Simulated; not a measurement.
Structures of LiB: which is lowest?

Plane-wave DFT with scalar-relativistic PAW potentials, cutoff 420 eV, Γ-centred meshes chosen by cell and gap, Gaussian smearing with energies taken to zero width. Every cell was relaxed (cell and atoms) in a run of its own, within the symmetry of its start. Functional: PBEsol.

Relaxed structures (starts from databases or built by putting these elements on another compound's sites):
A. P6_3/mmc, 4 atoms in the computed cell, a = 3.986 Å, c = 3.107 Å; sites (symmetry × multiplicity) Li -6m2 × 2, B -6m2 × 2; start: database
B. Imma, 4 atoms in the computed cell, a = 3.071 Å, b = 6.100 Å, c = 5.631 Å; sites (symmetry × multiplicity) Li 2/m.. × 4, B mm2 × 4; start: database

Rank them by energy. Could pressure change the order?

```tsv
structure	group	E − E(lowest) (meV/atom)	V (Å³/atom)	gap on mesh (eV)
A	P6_3/mmc	0.0	10.69	0.00
B	Imma	70	13.18	0.00
```

A is lowest, 70 meV/atom under B. The lowest is also the densest of these, so pressure wouldn't bring one of the others in at first order. Other structures may lie lower than all of these, and vibrations aren't counted.

Of two timed runs behind this (PBEsol cell relaxation; inputs of 4 atoms), the shorter took 18 s of wall time and the longer 35 s, on 1 to 2 threads of Arm Neoverse V1 or Arm Neoverse V2. The hosts were shared with other jobs. The program was a development build.
